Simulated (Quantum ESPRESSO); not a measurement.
# MoP (P-6m2) in Quantum ESPRESSO: reference runs

How does MoP come out in PBE? The cell is run as given and disturbed.

All numbers are computed with Quantum ESPRESSO 7.5; they aren't measurements. Logs are shortened: lines on timing, memory, paths and dates and some standing lists are left out, and cuts for length are marked.

### 1 The crystal as given

Symmetry: P-6m2, No. 187, hexagonal system. The conventional cell has a = 3.223 Å, b = 3.223 Å, c = 3.191 Å, α = 90.00°, β = 90.00°, γ = 120.00°. Mo (site symmetry -6m2) is surrounded by 6 P at 2.45 Å. P (site symmetry -6m2) is surrounded by 6 Mo at 2.45 Å.

### 2 Single point, PBE

The input, pw.in:

```
&CONTROL
  calculation = 'scf'
  prefix = 'pwscf'
  outdir = './tmp'
  pseudo_dir = './pseudo'
  tprnfor = .true.
  tstress = .true.
  disk_io = 'low'
/
&SYSTEM
  ibrav = 0
  nat = 2
  ntyp = 2
  ecutwfc = 60
  ecutrho = 440
  nbnd = 16
  occupations = 'smearing'
  smearing = 'fd'
  degauss = 0.00367493
/
&ELECTRONS
  conv_thr = 4d-10
  electron_maxstep = 120
  mixing_beta = 0.5
/
ATOMIC_SPECIES
Mo    95.9500 Mo_ONCV_PBE-1.0.oncvpsp.upf
P     30.9738 P.pbe-n-rrkjus_psl.1.0.0.UPF
CELL_PARAMETERS angstrom
   3.2230000000    0.0000000000    0.0000000000
  -1.6115000000    2.7911998764    0.0000000000
   0.0000000000    0.0000000000    3.1910000000
ATOMIC_POSITIONS crystal
Mo     0.0000000000    0.0000000000    0.0000000000
P      0.3333333333    0.6666666667    0.5000000000
K_POINTS automatic
10 10 8 0 0 0
```

The input, pp_density.in:

```
&INPUTPP
  prefix = 'pwscf'
  outdir = './tmp'
  filplot = 'density.dat'
  plot_num = 0
/
&PLOT
  nfile = 1
  filepp(1) = 'density.dat'
  iflag = 3
  output_format = 6
  fileout = 'density.cube'
/
```

The input, pp_potential.in:

```
&INPUTPP
  prefix = 'pwscf'
  outdir = './tmp'
  filplot = 'potential.dat'
  plot_num = 11
/
&PLOT
  nfile = 1
  filepp(1) = 'potential.dat'
  iflag = 3
  output_format = 6
  fileout = 'potential.cube'
/
```

Potentials or basis: SSSP 1.3 efficiency PBE.

On the command line:

```bash
OMP_NUM_THREADS=1 pw.x -in pw.in > pw.out
OMP_NUM_THREADS=1 pp.x -in pp_density.in > pp_density.out
OMP_NUM_THREADS=1 pp.x -in pp_potential.in > pp_potential.out
```

pw.out:

```text
This program is part of the open-source Quantum ESPRESSO suite
     for quantum simulation of materials; please cite
[... 6 lines left out ...]
     using ibrav=0 with symmetry is DISCOURAGED, use correct ibrav instead

     Subspace diagonalization in iterative solution of the eigenvalue problem:
     a serial algorithm will be used

     G-vector sticks info
     --------------------
     sticks:   dense  smooth     PW     G-vecs:    dense   smooth      PW
     Sum        1135     613    187                30227    12101    2063

     Using Slab Decomposition

     bravais-lattice index     =            0
     lattice parameter (alat)  =       6.0906  a.u.
     unit-cell volume          =     193.7201 (a.u.)^3
     number of atoms/cell      =            2
     number of atomic types    =            2
     number of electrons       =        19.00
     number of Kohn-Sham states=           16
     kinetic-energy cutoff     =      60.0000  Ry
     charge density cutoff     =     440.0000  Ry
     scf convergence threshold =      4.0E-10
     mixing beta               =       0.5000
     number of iterations used =            8  plain     mixing
     Exchange-correlation= PBE
                           (   1   4   3   4   0   0   0)

     celldm(1)=   6.090587  celldm(2)=   0.000000  celldm(3)=   0.000000
     celldm(4)=   0.000000  celldm(5)=   0.000000  celldm(6)=   0.000000

     crystal axes: (cart. coord. in units of alat)
               a(1) = (   1.000000   0.000000   0.000000 )
               a(2) = (  -0.500000   0.866025   0.000000 )
               a(3) = (   0.000000   0.000000   0.990071 )

     reciprocal axes: (cart. coord. in units 2 pi/alat)
               b(1) = (  1.000000  0.577350 -0.000000 )
               b(2) = (  0.000000  1.154701  0.000000 )
               b(3) = (  0.000000 -0.000000  1.010028 )

     PseudoPot. # 1 for Mo read from file:
     Mo_ONCV_PBE-1.0.oncvpsp.upf
     Pseudo is Norm-conserving, Zval = 14.0
     Generated using ONCVPSP code by D. R. Hamann
     Using radial grid of 1526 points,  6 beta functions with:
                l(1) =   0
                l(2) =   0
                l(3) =   1
                l(4) =   1
                l(5) =   2
                l(6) =   2

     PseudoPot. # 2 for P  read from file:
     P.pbe-n-rrkjus_psl.1.0.0.UPF
     Pseudo is Ultrasoft + core correction, Zval =  5.0
     Generated using "atomic" code by A. Dal Corso  v.5.1
     Using radial grid of 1147 points,  6 beta functions with:
                l(1) =   0
                l(2) =   0
                l(3) =   1
                l(4) =   1
                l(5) =   2
                l(6) =   2
     Q(r) pseudized with 0 coefficients

     atomic species   valence    mass     pseudopotential
     Mo               14.00    95.95000     Mo( 1.00)
     P                 5.00    30.97380     P ( 1.00)

     12 Sym. Ops. (no inversion) found

   Cartesian axes

     site n.     atom                  positions (alat units)
         1        Mo     tau(   1) = (   0.0000000   0.0000000   0.0000000  )
         2        P      tau(   2) = (  -0.0000000   0.5773503   0.4950357  )

     number of k points=    70  Fermi-Dirac smearing, width (Ry)=  0.0037
                       cart. coord. in units 2pi/alat
        k(    1) = (   0.0000000   0.0000000   0.0000000), wk =   0.0025000
        k(    2) = (   0.0000000   0.0000000   0.1262535), wk =   0.0050000
        k(    3) = (   0.0000000   0.0000000   0.2525071), wk =   0.0050000
        k(    4) = (   0.0000000   0.0000000   0.3787606), wk =   0.0050000
        k(    5) = (   0.0000000   0.0000000  -0.5050141), wk =   0.0025000
        k(    6) = (   0.0000000   0.1154701   0.0000000), wk =   0.0150000
[... 62 lines left out ...]
        k(   69) = (   0.3000000   0.5196152   0.3787606), wk =   0.0300000
        k(   70) = (   0.3000000   0.5196152  -0.5050141), wk =   0.0150000

     Dense  grid:    30227 G-vectors     FFT dimensions: (  45,  45,  45)

     Smooth grid:    12101 G-vectors     FFT dimensions: (  32,  32,  30)

     Initial potential from superposition of free atoms

     starting charge      18.9989, renormalised to      19.0000
     Starting wfcs are   14 randomized atomic wfcs +    2 random wfcs

     Self-consistent Calculation

     iteration #  1     ecut=    60.00 Ry     beta= 0.50
     Davidson diagonalization with overlap
     ethr =  1.00E-02,  avg # of iterations =  4.2

     Threshold (ethr) on eigenvalues was too large:
     Diagonalizing with lowered threshold

     Davidson diagonalization with overlap
     ethr =  1.17E-04,  avg # of iterations =  3.5

     total energy              =    -151.28877554 Ry
     estimated scf accuracy    <       0.02356712 Ry

     iteration #  2     ecut=    60.00 Ry     beta= 0.50
     Davidson diagonalization with overlap
     ethr =  1.24E-04,  avg # of iterations =  1.6

     total energy              =    -151.29002148 Ry
     estimated scf accuracy    <       0.00571101 Ry

     iteration #  3     ecut=    60.00 Ry     beta= 0.50
     Davidson diagonalization with overlap
     ethr =  3.01E-05,  avg # of iterations =  1.9

     total energy              =    -151.29080957 Ry
     estimated scf accuracy    <       0.00171148 Ry

     iteration #  4     ecut=    60.00 Ry     beta= 0.50
     Davidson diagonalization with overlap
     ethr =  9.01E-06,  avg # of iterations =  1.7

     total energy              =    -151.29100008 Ry
     estimated scf accuracy    <       0.00003950 Ry

     iteration #  5     ecut=    60.00 Ry     beta= 0.50
     Davidson diagonalization with overlap
     ethr =  2.08E-07,  avg # of iterations =  3.0

     total energy              =    -151.29100461 Ry
     estimated scf accuracy    <       0.00000201 Ry

     iteration #  6     ecut=    60.00 Ry     beta= 0.50
     Davidson diagonalization with overlap
     ethr =  1.06E-08,  avg # of iterations =  2.4

     total energy              =    -151.29100508 Ry
     estimated scf accuracy    <       0.00000015 Ry

     iteration #  7     ecut=    60.00 Ry     beta= 0.50
     Davidson diagonalization with overlap
     ethr =  7.94E-10,  avg # of iterations =  2.4

     total energy              =    -151.29100513 Ry
     estimated scf accuracy    <          9.5E-09 Ry

     iteration #  8     ecut=    60.00 Ry     beta= 0.50
     Davidson diagonalization with overlap
     ethr =  5.02E-11,  avg # of iterations =  2.2

     total energy              =    -151.29100513 Ry
     estimated scf accuracy    <          5.4E-10 Ry

     iteration #  9     ecut=    60.00 Ry     beta= 0.50
     Davidson diagonalization with overlap
     ethr =  2.87E-12,  avg # of iterations =  2.7

     End of self-consistent calculation

          k = 0.0000 0.0000 0.0000 (  1533 PWs)   bands (ev):

   -43.8783 -18.0377 -17.8215 -17.8215   3.3972  13.1413  14.0245  14.0245
    16.6296  17.5938  17.5938  21.4716  21.4716  22.9280  26.2749  26.3065

          k = 0.0000 0.0000 0.1263 (  1515 PWs)   bands (ev):

   -43.8754 -18.0817 -17.8177 -17.8177   3.6489  12.8105  14.1415  14.1415
    16.5643  17.0213  17.0213  21.8465  21.8465  23.1397  26.1417  26.1417

          k = 0.0000 0.0000 0.2525 (  1539 PWs)   bands (ev):

   -43.8682 -18.1867 -17.8086 -17.8086   4.3466  11.6872  14.4309  14.4309
    16.1110  16.1110  17.0188  21.6025  21.6025  23.6864  27.1363  27.1363

          k = 0.0000 0.0000 0.3788 (  1515 PWs)   bands (ev):

   -43.8609 -18.2897 -17.7993 -17.7993   5.2834  10.2501  14.6286  14.6286
    15.6479  15.6479  18.0412  20.7200  20.7200  24.4717  27.5320  29.3729

          k = 0.0000 0.0000-0.5050 (  1526 PWs)   bands (ev):

   -43.8579 -18.3319 -17.7955 -17.7955   5.8417   9.4911  14.6007  14.6007
    15.6509  15.6509  18.6518  20.2834  20.2834  25.2581  26.0707  30.5458

          k = 0.0000 0.1155 0.0000 (  1531 PWs)   bands (ev):

   -43.8752 -18.0333 -17.8550 -17.8291   3.5801  13.0243  13.8865  14.1828
    15.7685  17.5199  18.5942  20.7349  21.1219  23.5514  25.7864  26.8820

          k = 0.0000 0.1155 0.1263 (  1535 PWs)   bands (ev):

   -43.8723 -18.0769 -17.8508 -17.8253   3.8217  12.8356  13.8280  14.2747
    15.6028  16.9493  18.1158  21.2582  21.6153  23.7996  25.7282  26.6382

          k = 0.0000 0.1155 0.2525 (  1529 PWs)   bands (ev):

   -43.8651 -18.1808 -17.8408 -17.8160   4.4866  11.7784  14.0134  14.4594
    15.5842  16.1141  17.6959  21.2839  21.7269  24.4501  26.2879  27.2681

          k = 0.0000 0.1155 0.3788 (  1514 PWs)   bands (ev):

   -43.8579 -18.2828 -17.8308 -17.8067   5.3626  10.3968  14.3048  14.4571
    15.4758  15.8166  18.2281  20.4815  21.0669  25.1788  27.6550  28.3402
[... 51 lines left out ...]
          k = 0.0000 0.3464-0.5050 (  1514 PWs)   bands (ev):

   -43.8373 -18.2813 -18.0063 -17.8455   6.0563  10.7976  12.9539  13.3523
    15.1794  17.3618  19.0935  19.9997  22.8121  25.3190  25.3874  27.9893

          k = 0.0000 0.4619 0.0000 (  1517 PWs)   bands (ev):

   -43.8488 -18.1311 -17.9957 -17.8932   5.6459  10.4823  13.5420  13.7472
    15.8098  16.9547  19.2391  19.2777  21.7838  23.8096  26.2224  28.8560

          k = 0.0000 0.4619 0.1263 (  1526 PWs)   bands (ev):

   -43.8460 -18.1245 -18.0352 -17.8890   5.7413  10.5488  12.9854  14.4425
    14.9792  17.5281  19.2477  19.7725  21.0512  24.8168  25.5875  28.7022

          k = 0.0000 0.4619 0.2525 (  1525 PWs)   bands (ev):

   -43.8391 -18.1312 -18.1071 -17.8788   5.9492  10.6902  12.6576  13.9439
    15.1939  17.9795  18.7272  20.9654  21.1356  23.8941  26.1701  28.9592

          k = 0.0000 0.4619 0.3788 (  1519 PWs)   bands (ev):

   -43.8323 -18.2237 -18.0917 -17.8686   6.1168  10.9179  12.4665  13.2498
    15.6780  18.2198  18.6514  21.0854  22.7101  22.9704  25.2377  27.4267

          k = 0.0000 0.4619-0.5050 (  1510 PWs)   bands (ev):

   -43.8295 -18.2619 -18.0850 -17.8644   6.1717  11.1136  12.2917  13.0088
    15.7913  18.3044  19.1801  20.5251  23.3058  23.6703  24.1307  26.3530

          k = 0.0000-0.5774 0.0000 (  1514 PWs)   bands (ev):

   -43.8456 -18.1629 -17.9912 -17.9007   6.0311  10.0721  13.3835  13.5896
    16.0605  16.8940  19.0466  19.6878  21.9903  23.4771  25.6989  29.0460

          k = 0.0000-0.5774 0.1263 (  1520 PWs)   bands (ev):

   -43.8428 -18.1559 -18.0304 -17.8964   6.0896  10.1411  12.8642  14.3932
    14.9793  17.9231  19.3807  19.4183  21.3017  24.1110  25.8651  28.5238

          k = 0.0000-0.5774 0.2525 (  1512 PWs)   bands (ev):

   -43.8361 -18.1391 -18.1240 -17.8862   6.1895  10.3553  12.6175  13.8587
    15.3522  18.5158  18.7433  20.7345  20.9304  23.7987  25.9338  28.6539

          k = 0.0000-0.5774 0.3788 (  1512 PWs)   bands (ev):

   -43.8293 -18.2166 -18.1219 -17.8759   6.2261  10.7861  12.3693  13.1366
    16.0679  18.6872  18.7037  20.9047  22.5751  22.9699  24.3591  27.2028

          k = 0.0000-0.5774-0.5050 (  1500 PWs)   bands (ev):

   -43.8264 -18.2544 -18.1148 -17.8716   6.2227  11.1861  12.0377  12.8886
    16.2873  18.7602  19.1604  20.8845  22.3847  23.5184  23.9866  25.6561

          k = 0.1000 0.1732 0.0000 (  1549 PWs)   bands (ev):

   -43.8696 -18.0253 -17.9126 -17.8453   3.9314  12.5883  13.9243  14.4502
    15.0266  17.3540  19.6279  19.8513  20.5349  24.5723  25.6305  27.7749

          k = 0.1000 0.1732 0.1263 (  1536 PWs)   bands (ev):

   -43.8667 -18.0682 -17.9078 -17.8414   4.1524  12.6565  13.5434  14.3548
    15.0925  16.7980  19.0400  20.5366  21.1821  24.7429  25.6890  27.2649

          k = 0.1000 0.1732 0.2525 (  1523 PWs)   bands (ev):

   -43.8596 -18.1702 -17.8964 -17.8318   4.7511  11.9106  13.3813  14.3266
    15.3167  16.1669  18.3811  20.9016  21.8531  25.4446  25.7287  27.2162

          k = 0.1000 0.1732 0.3788 (  1516 PWs)   bands (ev):

   -43.8525 -18.2702 -17.8851 -17.8223   5.5090  10.6572  13.7365  14.1677
    15.2625  16.1898  18.5016  20.2409  21.6663  26.1185  27.1253  27.6155

          k = 0.1000 0.1732-0.5050 (  1516 PWs)   bands (ev):

   -43.8495 -18.3112 -17.8805 -17.8183   5.9181  10.0657  13.7936  14.1717
    15.1921  16.2881  18.8651  19.8039  21.4013  26.5297  26.9405  28.7089

          k = 0.1000 0.2887 0.0000 (  1529 PWs)   bands (ev):

   -43.8605 -18.0123 -18.0028 -17.8733   4.5739  11.7790  14.0055  14.2783
    14.9304  17.0740  18.9714  19.9069  20.8749  24.9404  26.5108  28.3947

          k = 0.1000 0.2887 0.1263 (  1529 PWs)   bands (ev):

   -43.8576 -18.0543 -17.9967 -17.8692   4.7531  11.9242  13.3813  14.1625
    15.1350  16.7228  19.4507  20.1772  20.8059  25.1093  26.6920  27.6633

          k = 0.1000 0.2887 0.2525 (  1525 PWs)   bands (ev):

   -43.8506 -18.1529 -17.9835 -17.8593   5.2200  11.8751  12.6554  14.0137
    15.1385  16.6886  18.9669  20.6259  21.7755  24.7517  27.1463  27.4974

          k = 0.1000 0.2887 0.3788 (  1523 PWs)   bands (ev):
[... 129 lines left out ...]
          k = 0.2000 0.5774-0.5050 (  1520 PWs)   bands (ev):

   -43.8240 -18.2485 -18.0781 -17.9403   6.3896  10.8404  11.4826  13.8480
    15.9642  19.0084  20.1779  20.6355  21.9070  22.9882  23.8269  26.1029

          k = 0.3000 0.5196 0.0000 (  1508 PWs)   bands (ev):

   -43.8421 -18.0928 -18.0177 -17.9862   6.3863  10.6969  12.2734  13.5648
    15.8791  17.0012  17.8544  18.6088  23.9567  25.8284  28.2205  28.7376

          k = 0.3000 0.5196 0.1263 (  1510 PWs)   bands (ev):

   -43.8394 -18.0864 -18.0250 -18.0125   6.4039  10.9884  12.0134  13.1763
    15.6546  17.6642  18.3653  18.8747  23.2989  26.5262  26.7490  28.5232

          k = 0.3000 0.5196 0.2525 (  1519 PWs)   bands (ev):

   -43.8326 -18.1177 -18.0707 -17.9999   6.4373  11.1222  12.1381  12.4974
    15.6705  18.5052  19.2053  19.8470  22.3432  24.5446  26.1825  28.4289

          k = 0.3000 0.5196 0.3788 (  1520 PWs)   bands (ev):

   -43.8259 -18.2088 -18.0552 -17.9872   6.4572  10.7115  11.7930  13.3972
    15.8559  18.8505  20.1918  20.7130  21.9188  22.7328  24.3982  27.7164

          k = 0.3000 0.5196-0.5050 (  1520 PWs)   bands (ev):

   -43.8231 -18.2462 -18.0487 -17.9819   6.4611  10.5444  11.5908  14.0403
    15.9320  18.9301  20.5807  20.8624  21.8271  22.8903  22.9271  27.3411

     the Fermi energy is    17.3127 ev

!    total energy              =    -151.29100513 Ry
     estimated scf accuracy    <          7.8E-12 Ry
     smearing contrib. (-TS)   =      -0.00031363 Ry
     internal energy E=F+TS    =    -151.29069150 Ry

     The total energy is F=E-TS. E is the sum of the following terms:
     one-electron contribution =     -30.00656645 Ry
     hartree contribution      =      25.36709784 Ry
     xc contribution           =     -20.23357132 Ry
     ewald contribution        =    -126.41765158 Ry

     convergence has been achieved in   9 iterations

     Forces acting on atoms (cartesian axes, Ry/au):

     atom    1 type  1   force =     0.00000000    0.00000000    0.00000000
     atom    2 type  2   force =     0.00000000    0.00000000    0.00000000

     Total force =     0.000000     Total SCF correction =     0.000000

     Computing stress (Cartesian axis) and pressure

          total   stress  (Ry/bohr**3)                   (kbar)     P=       24.38
   0.00018191   0.00000000  -0.00000000           26.76        0.00       -0.00
   0.00000000   0.00018191  -0.00000000            0.00       26.76       -0.00
  -0.00000000  -0.00000000   0.00013348           -0.00       -0.00       19.64

=------------------------------------------------------------------------------=
   JOB DONE.
=------------------------------------------------------------------------------=
```

It took 19 s on 1 thread of Intel Xeon 6975P-C (Granite Rapids), shared host; peak memory 0.18 GiB.

What came out:

| Item | Value |
| --- | --- |
| Free energy | -2058.4190 eV |
| Pressure | 2.4 GPa |
| Band gap on the k mesh | none (metal or under the smearing width) |

Stress tensor (GPa, compression positive):
```
2.68 0.00 0.00
0.00 2.68 0.00
0.00 0.00 1.96
```

Levels at points of the mesh, in eV from the Fermi level:
| k point | band 7 | band 8 | band 9 | band 10 | band 11 | band 12 | band 13 | band 14 |
| --- | --- | --- | --- | --- | --- | --- | --- | --- |
| (0.00, 0.00, 0.00) | -3.29 | -3.29 | -0.68 | 0.28 | 0.28 | 4.16 | 4.16 | 5.62 |
| (0.00, 0.00, -0.50) | -2.71 | -2.71 | -1.66 | -1.66 | 1.34 | 2.97 | 2.97 | 7.95 |
| (0.00, -0.50, 0.00) | -3.93 | -3.72 | -1.25 | -0.42 | 1.73 | 2.38 | 4.68 | 6.16 |
| (0.00, -0.50, -0.50) | -5.27 | -4.42 | -1.03 | 1.45 | 1.85 | 3.57 | 5.07 | 6.21 |

(Part 1 of 2 ends here.)
